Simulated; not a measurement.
**CeSiO₄ in the zircon structure**

**The experiment.** The Crystallography Open Database holds a cell as deposited of tetragonal CeSiO4 (space group I4_1/amd), temperature not stated (2000, doi:10.1017/S0885715600011143): a, c = 6.956, 6.195 Å, 12.49 Å³/atom.

Method: PBE, scalar-relativistic; no spin polarisation; PAW, 420 eV, 6×6×6 k-mesh, Gaussian smearing of 0.05 eV. The datasets are the program's generated set soft_2.

Space group I4_1/amd:1 (No. 141). a = 7.058 Å, b = 7.058 Å, c = 6.271 Å, α = 90.00°, β = 90.00°, γ = 90.00°
```json
{"atom": "Si", "site": "4b", "symmetry": "-4m2", "x": "0.0000", "y": "0.0000", "z": "0.5000"}
{"atom": "Ce", "site": "4a", "symmetry": "-4m2", "x": "0.0000", "y": "0.5000", "z": "0.2500"}
{"atom": "O", "site": "16h", "symmetry": ".m.", "x": "0.5000", "y": "0.3215", "z": "0.8307"}
```

The start was a prototype's sites filled with these elements; the Crystallography Open Database holds the compound in this structure.

The cell above was scaled in volume, and shape and atoms were relaxed at each volume within its symmetry. Energies are counted from the cell above.

```json
{"V (Å³/atom)": "12.299", "ΔE (meV/atom)": "20.19", "P from the stress (GPa)": "9.59"}
{"V (Å³/atom)": "12.495", "ΔE (meV/atom)": "10.31", "P from the stress (GPa)": "6.62"}
{"V (Å³/atom)": "12.755", "ΔE (meV/atom)": "2.49", "P from the stress (GPa)": "3.09"}
{"V (Å³/atom)": "13.015", "ΔE (meV/atom)": "0.00", "P from the stress (GPa)": "0.02"}
{"V (Å³/atom)": "13.276", "ΔE (meV/atom)": "2.17", "P from the stress (GPa)": "-2.62"}
{"V (Å³/atom)": "13.536", "ΔE (meV/atom)": "8.29", "P from the stress (GPa)": "-4.86"}
{"V (Å³/atom)": "13.926", "ΔE (meV/atom)": "23.51", "P from the stress (GPa)": "-7.54"}
{"V (Å³/atom)": "14.317", "ΔE (meV/atom)": "44.17", "P from the stress (GPa)": "-9.37"}
```

Q: Do the energies and the pressures agree? Compare −ΔE/ΔV between neighbouring points (1 meV/Å³ = 0.1602 GPa) with the mean of their pressures.

A: 
```json
{"interval (Å³/atom)": "12.30 to 12.49", "−ΔE/ΔV (GPa)": "8.1", "mean P (GPa)": "8.1"}
{"interval (Å³/atom)": "12.49 to 12.75", "−ΔE/ΔV (GPa)": "4.8", "mean P (GPa)": "4.9"}
{"interval (Å³/atom)": "12.75 to 13.02", "−ΔE/ΔV (GPa)": "1.5", "mean P (GPa)": "1.6"}
{"interval (Å³/atom)": "13.02 to 13.28", "−ΔE/ΔV (GPa)": "-1.3", "mean P (GPa)": "-1.3"}
{"interval (Å³/atom)": "13.28 to 13.54", "−ΔE/ΔV (GPa)": "-3.8", "mean P (GPa)": "-3.7"}
{"interval (Å³/atom)": "13.54 to 13.93", "−ΔE/ΔV (GPa)": "-6.2", "mean P (GPa)": "-6.2"}
{"interval (Å³/atom)": "13.93 to 14.32", "−ΔE/ΔV (GPa)": "-8.5", "mean P (GPa)": "-8.5"}
```
They differ by 0.05 GPa at most.

Q: What do the two routes give for V0, B0 and B0′?

A: A third-order Birch–Murnaghan fit of the energies: V0 = 13.01 Å³/atom, B0 = 141 GPa, B0′ = 7.2. A polynomial of P in ln V, with B = −dP/d ln V at P = 0: V0 = 13.02 Å³/atom, B0 = 143 GPa, B0′ = 6.5. B0′ isn't converged to its last digit.

B0·V0 = 141.3 GPa × 13.01 Å³ = 11.48 eV/atom sets the scale: near the minimum ΔE ≈ ½ B0 V0 x², with x = V/V0 − 1, and a pressure of 1.4 GPa squeezes the volume by about 1 %. At the ends of the curve: x = −5.5 % predicts 17.3 meV/atom and the run gives 20.2; x = +10.0 % predicts 57.5 meV/atom and the run gives 44.2. The lopsidedness is anharmonic: atoms resist being pushed together more than being pulled apart.

**Against experiment.** PBE gives 7.058, 6.271 Å and 13.02 Å³/atom, +4.2 % in volume (+1.4 % in length) from the database's cell. PBE usually overestimates volumes by a few per cent.

These numbers lack spin–orbit coupling.

The equation of state describes a moderately stiff framework whose equilibrium cell is too large. Near the experimental volume the calculation still gives a pressure of 6.62 GPa, a measure of how far PBE underbinds this lattice. Because the material stiffens on compression, the bulk modulus of 141 GPa belongs to an expanded cell and probably underestimates that of the real crystal.

In zircon-type silicates the strong, partly covalent Si–O bonds keep the SiO₄ tetrahedra nearly rigid, so most of the volume change is taken up by the longer, more ionic bonds to the large cation. The softness and the excess volume therefore probably both lie mainly in the Ce–O sublattice. Charge counting gives Ce⁴⁺ with an empty 4f shell, which makes a nonmagnetic description reasonable, but the imposed absence of spin means that the calculation doesn't test this valence. Nor does the smooth curve show that zircon remains the preferred structure under pressure, since the denser scheelite type wasn't computed.

Wall times with 12 atoms in the input, where recorded: PBE fixed-volume relaxation (7 runs), 20 to 33 s each; PBE single point, 34 s. They ran on 4 threads of Arm Neoverse V1. Launch command: `dft run input.yaml --threads 4 --pin off --max-ram 8192MiB --backend cpu --events-out ev --progress --plain --runs-dir out`. The times give a sense of scale, and aren't a controlled comparison. The hosts were shared with other jobs. The program was a development build.
